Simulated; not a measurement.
Here is a calculation.

The input input.yaml:

```yaml
crystal:
  lattice:
    - [4.208933, 0.0, 0.0]
    - [0.0, 4.208933, 0.0]
    - [0.0, 0.0, 4.208933]
  atoms:
    - { symbol: Pb, position: [0.5, 0.5, 0.5] }
    - { symbol: Zr, position: [0.0, 0.0, 0.0] }
    - { symbol: O, position: [0.0, 0.5, 0.0] }
    - { symbol: O, position: [0.0, 0.0, 0.5] }
    - { symbol: O, position: [0.5, 0.0, 0.0] }
hamiltonian:
  xc: pbesol
  pseudopotentials: { kind: paw }
kpoints:
  mp_grid: { grid: [6, 6, 6] }
scf:
  occupations: { method: fermi_dirac, width: 0.05 }
output:
  forces: true
  stress: true
  eigenvalues: true
relax:
  f_tol: 0.01
  max_steps: 40
  cell: { stress_tol: 0.05 }
```

Potentials or basis: built-in PAW.

Run with:

```sh
$ dft run input.yaml --threads 2 --pin off --max-ram 5632MiB --backend cpu --events-out ev --progress --plain --runs-dir out
```

Question: Estimate the space group after relaxing (to 0.05 Å).

Answer: Pm-3m (No. 221).

Question: Estimate the relaxed cell.

Answer: a = 4.141 Å, b = 4.141 Å, c = 4.141 Å, α = 90.00°, β = 90.00°, γ = 90.00°.

Step by step:
```
step  energy change (eV)  largest force (eV/Å)  volume (Å³)
   1              0.0000                0.0000        74.56
   2             -0.0773                0.0000        69.39
   3             -0.0941                0.0000        71.25
   4             -0.0947                0.0000        71.12
   5             -0.0858                0.0000        71.12
   6             -0.0862                0.0000        71.02
   7             -0.0858                0.0000        71.02
```

Caveat: the plane-wave basis is chosen anew once the cell has moved, so the energies of steps on either side of that aren't comparable; spin-orbit coupling is left out, which as a rule narrows the gap of such compounds by several tenths of an eV; the PAW data sets come from PBE, with cores solved anew for the run's functional, which leaves a small shift of forces and pressure.
